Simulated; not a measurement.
# NbRu under strain

Method: DFT r2SCAN, scalar-relativistic, plane waves, PAW. Settings: 500 eV cutoff, 16×16×16 k-mesh, Gaussian smearing of 0.10 eV, no spin polarisation.

Starting point, cell and atoms relaxed:

```xyz
2
Lattice="3.1587 0.0000 0.0000 0.0000 3.1587 0.0000 0.0000 0.0000 3.1587" Properties=species:S:1:pos:R:3 pbc="T T T"
Nb    0.0000    0.0000    0.0000
Ru    1.5793    1.5793    1.5793
```

Deformation: biaxial strain in the a-b plane, with the length and tilt of c and the atoms relaxed, all within the symmetry that the strain leaves. Energies are extrapolated to zero smearing. The reference was relaxed within its own symmetry and isn't a minimum along this strain.

Problem. Give the structure at -4.0 %.

Solution.
```xyz
2
Lattice="3.0323 0.0000 0.0000 0.0000 3.0323 0.0000 0.0000 0.0000 3.4150" Properties=species:S:1:pos:R:3 pbc="T T T"
Nb    0.0000    0.0000    0.0000
Ru    1.5162    1.5162    1.7075
```
Space group P4/mmm (123), -26.2 meV/atom over the relaxed crystal.

Wall time of the runs with 2 atoms in the input, where recorded: r2SCAN single point, 8.5 s; r2SCAN cell relaxation (6 runs), 2.9 to 3.9 min each. They ran on one thread of Arm Neoverse V2. This isn't a like-for-like benchmark. The hosts were shared with other jobs. The program was a development build.
